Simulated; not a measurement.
Method: DFT PBE, scalar-relativistic, plane waves, PAW. Settings: cutoff 420 eV, Γ-centred meshes spaced at most about 0.3 Å⁻¹, and about 0.25 Å⁻¹ or finer for metals (2π included), Gaussian smearing. Spin is collinear.

Temperature and zero-point effects are left out.

Question: Order these relaxed structures of RbMnF4 by energy, lowest first, with the energy over the lowest of them.
1.
(parallel moments up to 3.2 μB)
```
CELL_PARAMETERS angstrom
3.96639 0.00000 0.00000
0.00000 3.96639 0.00000
0.00000 0.00000 6.38766
ATOMIC_POSITIONS crystal
Rb 0.50000 0.50000 0.50000
Mn 0.00000 0.00000 0.00000
F 0.50000 0.00000 0.00000
F 0.00000 0.50000 0.00000
F 0.00000 0.00000 0.29111
F 0.00000 0.00000 0.70889
```

2.
(parallel moments up to 3.2 μB)
```
CELL_PARAMETERS angstrom
6.12625 0.00000 0.00000
0.00000 7.99737 0.00000
-0.14607 0.00000 8.00874
ATOMIC_POSITIONS crystal
Rb 0.51112 0.29611 0.25428
Rb 0.48888 0.79610 0.24572
Rb 0.48888 0.70390 0.74572
Rb 0.51112 0.20389 0.75428
Mn 0.00000 0.00000 0.00000
Mn 0.00000 0.00000 0.50000
Mn 0.00000 0.50000 0.00000
Mn 0.00000 0.50000 0.50000
F 0.71791 0.93461 0.95485
F 0.71695 0.95191 0.55303
F 0.28305 0.45191 0.94697
F 0.28305 0.04809 0.44697
F 0.90436 0.22466 0.99742
F 0.09564 0.72466 0.50258
F 0.09564 0.77534 0.00258
F 0.90436 0.27534 0.49742
F 0.07971 0.01337 0.72793
F 0.92029 0.51337 0.77207
F 0.92029 0.98663 0.27207
F 0.07971 0.48663 0.22793
F 0.71791 0.56539 0.45485
F 0.28209 0.43461 0.54515
F 0.28209 0.06539 0.04515
F 0.71695 0.54809 0.05303
```

3.
(parallel moments up to 3.1 μB)
```
CELL_PARAMETERS angstrom
4.02116 -4.08678 0.00000
4.02116 4.08678 0.00000
0.00000 0.00000 3.31098
ATOMIC_POSITIONS crystal
Rb 0.00000 0.00000 0.00000
Mn 0.50000 0.50000 0.50000
F 0.65535 0.34465 0.00000
F 0.34465 0.65535 0.00000
F 0.27494 0.27494 0.50000
F 0.72506 0.72506 0.50000
```

4.
(parallel moments up to 3.1 μB)
```
CELL_PARAMETERS angstrom
4.11779 -3.94992 0.00000
4.11779 3.94992 0.00000
-0.08772 0.00000 3.54988
ATOMIC_POSITIONS crystal
Rb 0.00000 0.00000 0.00000
Mn 0.50000 0.50000 0.50000
F 0.34358 0.34358 0.11337
F 0.65641 0.65641 0.88663
F 0.73103 0.26897 0.50000
F 0.26897 0.73103 0.50000
```

Answer: 2 (0 meV/atom), 1 (27 meV/atom), 4 (65 meV/atom), 3 (100 meV/atom). Forms: cell 2 P2_1/c; cell 1 P4/mmm; cell 4 C2/m; cell 3 Cmmm. Counting F atoms around Mn and Rb (those within 1.25 times the shortest such distance or 1.15 times the sum of covalent radii; a plus sign parts nearer from farther groups): cell 2 has Rb 10, Mn 4+2; cell 1 has Rb 8+8, Mn 6; cell 4 has Rb 6, Mn 4; cell 3 has Rb 6, Mn 2+4. Origin: cell 1 and cell 3, invented; cell 2, reached from a Materials Project cell; cell 4, invented, then shaken at random and relaxed again.

The k mesh leaves some 4 meV/atom of noise in the energy of each metallic cell. In such compounds of Mn a zero gap at this level may well be an artefact, since no Hubbard U is applied. Another magnetic order may lie lower. Cells relaxed within their symmetry can be saddle points. Some candidate types were left out of the draw beforehand, so a known form may be missing.
